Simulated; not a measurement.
**AgI: response to strain**

Aim: deform AgI (equal xx and yy strain of +2 %) and compute stress, forces and field gradients with LAPW, PAW and all-electron datasets made for the crystal.

Computed with an electronic-structure code (DFT PBEsol, scalar-relativistic, unless a step's input says otherwise).

**1. The starting structure**

It takes space group P4/nmm (No. 129, tetragonal). The conventional cell has a = 4.580 Å, b = 4.580 Å, c = 6.000 Å, α = 90.00°, β = 90.00°, γ = 90.00°. Ag (site symmetry -4m2) is surrounded by 4 I at 2.91 Å and 4 Ag at 3.24 Å. I (site symmetry 4mm) is surrounded by 4 Ag at 2.91 Å.

As a file:

```cif
data_structure
_symmetry_space_group_name_H-M 'P 1'
_symmetry_Int_Tables_number 1
_cell_length_a 4.5800
_cell_length_b 4.5800
_cell_length_c 6.0000
_cell_angle_alpha 90.000
_cell_angle_beta 90.000
_cell_angle_gamma 90.000
_cell_volume 125.86
loop_
_atom_site_label
_atom_site_type_symbol
_atom_site_fract_x
_atom_site_fract_y
_atom_site_fract_z
_atom_site_occupancy
Ag1 Ag 0.00000 0.00000 0.00000 1
Ag2 Ag 0.50000 0.50000 0.00000 1
I1 I 0.50000 0.00000 0.30000 1
I2 I 0.00000 0.50000 0.70000 1
```

Atoms are numbered in the order of the input: Ag1, Ag2, I3, I4.

**2. After the deformation**

Space group P4/nmm before, P4/nmm after.

**3. LAPW, all electrons**

Contents of input.yaml:

```yaml
crystal:
  lattice:
    - [4.6716, 0.0, 0.0]
    - [0.0, 4.6716, 0.0]
    - [0.0, 0.0, 6.0]
  atoms:
    - { symbol: Ag, position: [0.0, 0.0, 0.0] }
    - { symbol: Ag, position: [0.5, 0.5, 0.0] }
    - { symbol: I, position: [0.5, 0.0, 0.3] }
    - { symbol: I, position: [0.0, 0.5, 0.7] }
kpoints:
  mp_grid: { grid: [5, 5, 4] }
  band_path:
    path:
      - [0.0, 0.0, 0.0]
      - [0.0, 0.5, 0.0]
      - [0.5, 0.5, 0.0]
      - [0.0, 0.0, 0.0]
      - [0.0, 0.0, 0.5]
      - [0.0, 0.5, 0.5]
      - [0.5, 0.5, 0.5]
      - [0.0, 0.0, 0.5]
      - [0.0, 0.5, 0.0]
    npoints: 5
scf:
  occupations: { method: fermi_dirac, width: 0.01 }
hamiltonian:
  xc: pbesol
  pseudopotentials: { kind: all_electron, lapw: { basis_error: 0.001 } }
output:
  forces: true
  stress: true
  eigenvalues: true
```

Command:

```console
$ dft run input.yaml --threads 1 --pin off --max-ram 6144MiB --backend cpu --events-out ev --progress --plain --runs-dir out
```

Log, shortened:

```text
LAPW: plane waves up to 7.607 Å⁻¹, error target 1.0e-3 eV per atom; small_component_spin mean_spin; Ag in spheres of 1.499 Å, 19 of its electrons in bands, Dirac shells []; I in spheres of 1.450 Å, 25 of its electrons in bands, Dirac shells []
[...]
Pseudopotentials: kind: all_electron
Pseudopotential: Ag, LAPW, valence charge 19, Koelling and Harmon's equation, gaussian nucleus
Pseudopotential: I, LAPW, valence charge 25, Koelling and Harmon's equation, gaussian nucleus
Functional definition: PBEsol
[...]
Crystal: 4 atoms, lattice volume = 130.943 Å³
Basis set: ecut = 220.49472956547118 eV, 991 PW (Γ), exchange–correlation at level 2
Bands: 53, of which v1, the nominal top of the filled ones, is band 44 counted from 1 (43 counted from 0)
Symmetry: 16 space group operations
Space group: P4/nmm (ITA 129), of the structure as read, at distance tolerance 5.1e-5 Å
k-points: 18 of 100
[...]
SCF iter   1: F=—  HF=-676299.413060 eV  |F-HF|=—  |Δ(HF+E_count)|=         —  Δρ=1.04e-2  dr2=2.74e-1  ethr=3.10e-4  ⟨swp⟩=2.9  Hψ=6204  notcnv=0
[...]
the basis was enlarged: its passes take 66.1 KiB over the memory plan, 1 of 1 planned eigensolver slots
[...]
SCF iter   9: F=-676299.186630 eV  HF=-676299.186630 eV  |F-HF|=1.57e-8  |Δ(HF+E_count)|=   7.16e-7  Δρ=5.06e-6  dr2=7.55e-8  ethr=6.63e-10  ⟨swp⟩=3.0  Hψ=2922  notcnv=0
[...]
NSCF: frozen V_eff on 41 k-points
SCF converged after 9 iterations
Free energy (F): -676299.186630 eV
[...]
E sigma→0 (E₀):  -676299.186630 eV
Fermi energy:    9.034600 eV
[...]
--- Forces (eV/Å), atoms counted from 1 ---
  atom   1  Ag     0.00000000     0.00000000     0.00000000
  atom   2  Ag     0.00000000     0.00000000    -0.00000000
  atom   3  I     -0.00000000     0.00000000    -0.66357062
  atom   4  I      0.00000000     0.00000000     0.66357062
[...]
--- Stress (GPa, compression-positive) ---
       -3.426406       0.000000       0.000000
        0.000000      -3.426406       0.000000
        0.000000       0.000000      -2.766851
  P = ⅓ Tr σ = -3.2066 GPa (-32.066 kbar)
--- Band table (eV; the first three rows and the last of 18) ---
[...]
```

Wall time 39 s (1 thread of Intel Xeon Platinum 8488C (Sapphire Rapids), shared host); peak memory 0.43 GiB.

This run gives: pressure -3.21 GPa; gap 1.20 eV, direct at Γ; largest force 0.664 eV/Å.

**4. PAW with frozen cores**

Contents of input.yaml:

```yaml
crystal:
  lattice:
    - [4.6716, 0.0, 0.0]
    - [0.0, 4.6716, 0.0]
    - [0.0, 0.0, 6.0]
  atoms:
    - { symbol: Ag, position: [0.0, 0.0, 0.0] }
    - { symbol: Ag, position: [0.5, 0.5, 0.0] }
    - { symbol: I, position: [0.5, 0.0, 0.3] }
    - { symbol: I, position: [0.0, 0.5, 0.7] }
kpoints:
  mp_grid: { grid: [5, 5, 4] }
scf:
  occupations: { method: fermi_dirac, width: 0.01 }
hamiltonian:
  xc: pbesol
  pseudopotentials: { kind: paw }
output:
  forces: true
  stress: true
  eigenvalues: true
  efg: { contact_densities: true }
```

Command:

```console
$ dft run input.yaml --threads 1 --pin off --max-ram 6144MiB --backend cpu --events-out ev --progress --plain --runs-dir out
```

Log:

```text
Ag, I: output.efg is read without spin–orbit coupling, which moves field gradients at and beside such atoms by some per cent and up to a factor of two; PAW files take it under magnetization.noncollinear and magnetization.spin_orbit
Engine: dft
Pseudopotentials: kind: paw
Pseudopotential: Ag, paw, valence charge 19, recommended cutoff 420 eV (normal)
Pseudopotential: I, paw, valence charge 17, recommended cutoff 420 eV (normal)
[... 1 set-up line as earlier in the session ...]
  exchange = pbesol_x
  correlation = pbesol_c
Crystal: 4 atoms, lattice volume = 130.943 Å³
Basis set: ecut = 420 eV, 2541 PW (Γ), exchange–correlation on 64×64×90 points (8 copies of the dense FFT grid, shifted against one another)
Bands: 44, of which v1, the nominal top of the filled ones, is band 36 counted from 1 (35 counted from 0)
[... 2 set-up lines as earlier in the session ...]
k-points: 18 of 100
Non-local potential: Ag, projectors of the file, l = 0: 3, l = 1: 2, l = 2: 2, l = 3: 1
Non-local potential: I, projectors of the file, l = 0: 2, l = 1: 2, l = 2: 2, l = 3: 2
PAW form: soft (Blöchl's): semilocal exchange-correlation on the pseudo side does not see the compensation charge
PAW frozen core: Ag, regenerated for the run's functional, and the local potential with it (the file was generated under x = pbe(κ = 0.804, μ = 0.2195149727645171), c = pbe(β = 0.06672455060314922))
PAW frozen core: I, regenerated for the run's functional, and the local potential with it (the file was generated under x = pbe(κ = 0.804, μ = 0.2195149727645171), c = pbe(β = 0.06672455060314922))
PAW one-centre angular grid: Ag, 590 points (default); XC on 64 Gauss nodes
PAW one-centre angular grid: I, 590 points (default); XC on 64 Gauss nodes
Initial density: superposition of atomic densities (neutral atoms: chi_scale 0, normalization atom), corrected by the library's trained network
Initial wavefunctions: pseudopotential atomic-orbital guess
Functional: x = pbesol(κ = 0.804, μ = 0.12345679012345678), c = pbesol(β = 0.046)
SCF iter   1: F=—  HF=-29909.665288 eV  |F-HF|=—  |Δ(HF+E_count)|=         —  Δρ=4.38e-3  dr2=2.57e-2  ethr=1.77e-3  ⟨swp⟩=8.1  Hψ=3437  notcnv=0
preconditioner: auto → Resta (q_TF=auto, 2.469 Å⁻¹)  ε∞=5.3  [insulator: Δε(μ)=1.160 eV  Ē_g=9.407 eV  σ=0.010 eV  W_gap=1.00  n_scr=28 (ndim 8)  ℏωp=19.5 eV  f_vac=0.156  D(μ)=0.00/eV (n_scr^D=0)  ε∞_Penn≈5.3]
SCF iter   2: F=—  HF=-29909.658525 eV  |F-HF|=—  |Δ(HF+E_count)|=   6.76e-3  Δρ=1.46e-3  dr2=4.21e-3  ethr=3.57e-5  ⟨swp⟩=2.2  Hψ=1334  notcnv=0  defer=45
SCF iter   3: F=—  HF=-29909.657815 eV  |F-HF|=—  |Δ(HF+E_count)|=   7.11e-4  Δρ=5.96e-4  dr2=6.33e-4  ethr=5.84e-6  ⟨swp⟩=2.7  Hψ=1156  notcnv=0  defer=27
automatic band count: iteration 3 solves 43 bands in place of 44: the levels show a gap, and the empty bands left out lie too high to hold charge; the band table lists the bands solved (type scf.n_extra_bands for more)
SCF iter   4: F=—  HF=-29909.657816 eV  |F-HF|=—  |Δ(HF+E_count)|=   1.50e-6  Δρ=1.61e-4  dr2=5.39e-5  ethr=8.79e-7  ⟨swp⟩=2.0  Hψ=1119  notcnv=0  defer=27
SCF iter   5: F=—  HF=-29909.657874 eV  |F-HF|=—  |Δ(HF+E_count)|=   5.84e-5  Δρ=5.73e-5  dr2=7.83e-6  ethr=7.48e-8  ⟨swp⟩=2.0  Hψ=1058  notcnv=0  defer=27
SCF iter   6: F=—  HF=-29909.657885 eV  |F-HF|=—  |Δ(HF+E_count)|=   1.01e-5  Δρ=1.46e-5  dr2=4.38e-7  ethr=1.09e-8  ⟨swp⟩=2.0  Hψ=1067  notcnv=0  defer=27
SCF iter   7: F=-29909.657886 eV  HF=-29909.657886 eV  |F-HF|=4.53e-8  |Δ(HF+E_count)|=   1.11e-6  Δρ=4.76e-6  dr2=2.85e-8  ethr=1.39e-10  ⟨swp⟩=10.4  Hψ=3499  notcnv=0
SCF 1 converged in 7 iterations: F = -29909.657886 eV  dr2 = 2.85e-8
SCF converged after 7 iterations
Free energy (F): -29909.657886 eV
Harris-Foulkes:  -29909.657886 eV  (|F-HF|=4.53e-8)
Internal energy: -29909.657886 eV  (E = F + TS)
E sigma→0 (E₀):  -29909.657886 eV
Fermi energy:    7.670051 eV
--- Per-component energies (eV) ---
  E_band       = -1525.612078
  E_kinetic    = 1431.159840
  E_local      = -11006.478771  (includes V_loc(G=0)·N_el)
  E_nonlocal   = -7.443193
  E_hartree    = 5219.683395
  E_xc         = -616.778942
  E_vxc        = -718.979832  (∫ρ·V_xc dr)
  E_paw        = -17146.792854  (= ΣΔE_a)
  E_vpaw       = -1663.243376  (= ΣTr[D̂ρ^β])
  E_aug_tail   = 0.000598  (compensation charges beyond the density's cutoff)
  E_ewald      = -7784.477721
  E_core_change = 1.469762  (= ΣΔE_core)
  E_smearing   = -0.000000  (= −TS)
  E_closure    = 0.000000  (closes the sum)
  Σ components = -29909.657886   (vs F -29909.657886, Δ=0.00e0)
--- Forces (eV/Å), atoms counted from 1 ---
  atom   1  Ag     0.00000000     0.00000000     0.00000000
  atom   2  Ag     0.00000000     0.00000000    -0.00000000
  atom   3  I      0.00000000     0.00000000    -0.66486186
  atom   4  I      0.00000000     0.00000000     0.66486186
  max |Σ_I F_I| component: 1.63e-19 eV/Å
--- Stress (GPa, compression-positive) ---
       -3.434737       0.000000       0.000000
        0.000000      -3.434737       0.000000
        0.000000       0.000000      -2.776319
  P = ⅓ Tr σ = -3.2153 GPa (-32.153 kbar)
--- PAW observables at the nuclei: V_zz in 10²¹ V/m², potentials from the cell's mean, atoms counted from 1 ---
  atom   1  Ag V_zz =    -0.368010   η = 0.0000   by run symmetry: allowed
            electrostatic potential = -7474.146515 V   contact ρ = 946952.500073 e/Å³
  atom   2  Ag V_zz =    -0.368010   η = 0.0000   by run symmetry: allowed
            electrostatic potential = -7474.146515 V   contact ρ = 946952.500073 e/Å³
  atom   3  I  V_zz =    +9.500752   η = 0.0000   by run symmetry: allowed
            electrostatic potential = -8887.933509 V   contact ρ = 1601690.968807 e/Å³
  atom   4  I  V_zz =    +9.500752   η = 0.0000   by run symmetry: allowed
            electrostatic potential = -8887.933509 V   contact ρ = 1601690.968807 e/Å³
--- Band table (eV; the first three rows and the last of 18) ---
  k-point 0: bands = ["-83.3159", "-83.3145", "-46.8656", "-46.8656", "-46.8504", "-46.8504", "-46.8446", "-46.8420", "-37.4848", "-37.4846", "-37.4780", "-37.4780", "-37.4775", "-37.4775", "-37.4535", "-37.4531", "-37.4523", "-37.4517", "-5.5015", "-4.9271", "2.6230", "3.1624", "3.1939", "3.1939", "3.4057", "3.7821", "3.7821", "4.3312", "4.5236", "4.6104", "4.9071", "5.2846", "5.2846", "6.3976", "7.0651", "7.0651", "8.2681", "10.2865", "11.1041", "12.3467", "12.3467", "13.3347", "15.8950"]
  k-point 1: bands = ["-83.3159", "-83.3145", "-46.8656", "-46.8656", "-46.8504", "-46.8504", "-46.8446", "-46.8420", "-37.4848", "-37.4846", "-37.4780", "-37.4780", "-37.4774", "-37.4774", "-37.4534", "-37.4531", "-37.4522", "-37.4517", "-5.4326", "-5.0023", "2.6588", "3.0665", "3.1075", "3.1075", "3.4061", "3.8557", "3.8557", "4.3436", "4.5235", "4.5808", "4.9071", "5.4864", "5.4864", "6.1869", "6.7968", "6.7968", "9.0803", "10.4524", "11.2307", "12.4585", "12.5756", "12.5756", "14.9260"]
  k-point 2: bands = ["-83.3159", "-83.3145", "-46.8656", "-46.8656", "-46.8504", "-46.8504", "-46.8446", "-46.8420", "-37.4848", "-37.4846", "-37.4780", "-37.4780", "-37.4774", "-37.4774", "-37.4533", "-37.4532", "-37.4522", "-37.4517", "-5.3211", "-5.1201", "2.7510", "2.9146", "3.0390", "3.0390", "3.4066", "3.9082", "3.9082", "4.3560", "4.5234", "4.5368", "4.9071", "5.8381", "5.8381", "6.0834", "6.3853", "6.3853", "10.2358", "10.7435", "10.9946", "11.7221", "12.8685", "12.8685", "13.9804"]
  k-point 17: bands = ["-83.3153", "-83.3151", "-46.8668", "-46.8654", "-46.8507", "-46.8493", "-46.8434", "-46.8432", "-37.4846", "-37.4846", "-37.4781", "-37.4780", "-37.4776", "-37.4775", "-37.4531", "-37.4531", "-37.4520", "-37.4520", "-5.0734", "-5.0516", "2.9615", "3.1399", "3.4696", "3.4763", "3.6302", "3.6498", "3.9626", "3.9900", "4.2725", "4.3520", "4.4537", "4.4831", "4.9473", "5.4400", "5.5107", "5.9835", "10.9482", "11.3832", "11.8170", "12.4377", "14.4249", "14.7508", "14.8563"]
```

Wall time 8.4 s (1 thread of Intel Xeon Platinum 8488C (Sapphire Rapids), shared host); peak memory 0.5 GiB.

This run gives: pressure -3.22 GPa; gap on the k mesh 1.20 eV; largest force 0.665 eV/Å; Vzz Ag1 -0.37 (η = 0.00), I3 9.50 (η = 0.00) (10²¹ V/m²).

(Part 1 of 2 ends here.)
